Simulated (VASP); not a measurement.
Write the native input for VASP 6.6.1 that does the following.

* Task: single point
* Functional: PBE
* Potentials or basis: VASP PAW PBE potentials, release 64 (Ag, Se, Ga_d)
* Cutoff: 520 eV
* k mesh: 6 × 6 × 6
* Occupations: fermi-dirac, width 0.05 eV
* Spin: no spin polarisation
* Further INCAR settings: ALGO = Normal; EDIFF = 1e-07; NBANDS = 46

The structure of GaAgSe2 lies in POSCAR:

```
GaAgSe2
1.0
   -2.9960500000      2.9960500000      5.4415000000
    2.9960500000     -2.9960500000      5.4415000000
    2.9960500000      2.9960500000     -5.4415000000
Ag Se Ga
2 4 2
Direct
    0.7494270000      0.2541990000      0.4944300000
    0.0065460000      0.0012260000      0.0028330000
    0.1719140000      0.6280070000      0.0439240000
    0.8629430000      0.8289830000      0.4471820000
    0.5795780000      0.1363170000      0.9638950000
    0.3748450000      0.4166140000      0.5353260000
    0.2593900000      0.7562500000      0.5079470000
    0.4987670000      0.4947150000     -0.0064210000
```

The cell isn't the ideal one: atoms moved at random, drawn with an rms of 0.05 Å.

One way to write it, as run:

INCAR

```
SYSTEM = GaAgSe2
PREC     = Accurate       ! precision mode
ENCUT    = 520            ! plane-wave cutoff, eV
EDIFF    = 1E-7           ! SCF threshold, eV
ISMEAR   = -1             ! smearing method
SIGMA    = 0.05           ! smearing width, eV
LREAL    = .FALSE.        ! projectors in reciprocal space
LASPH    = .TRUE.         ! aspherical terms in the spheres
NELM     = 100            ! most SCF steps
ALGO     = Normal         ! electronic algorithm
ISIF     = 2              ! what is computed and relaxed
LWAVE    = .FALSE.        ! write WAVECAR
LCHARG   = .FALSE.        ! write CHGCAR
GGA      = PE             ! functional
NBANDS   = 46             ! bands
```

KPOINTS

```
Automatic mesh
0
G
  6 6 6
  0 0 0
```

Potentials or basis: VASP PAW PBE potentials, release 64 (Ag, Se, Ga_d).

Launch:

```bash
$ cat potpaw_PBE.64/Ag/POTCAR potpaw_PBE.64/Se/POTCAR potpaw_PBE.64/Ga_d/POTCAR > POTCAR
$ mpirun -np 1 vasp_std > vasp.out
```

Results of the run:

- Pressure: 4.0 GPa
- Largest force: 1.379 eV/Å
- Band gap on the k mesh: 0.60 eV, direct

It took 28 min on 1 thread of Intel(R) Xeon(R) Platinum 8259CL CPU @ 2.50GHz (Skylake/Cascade Lake) (shared host), peak memory 1 GiB.
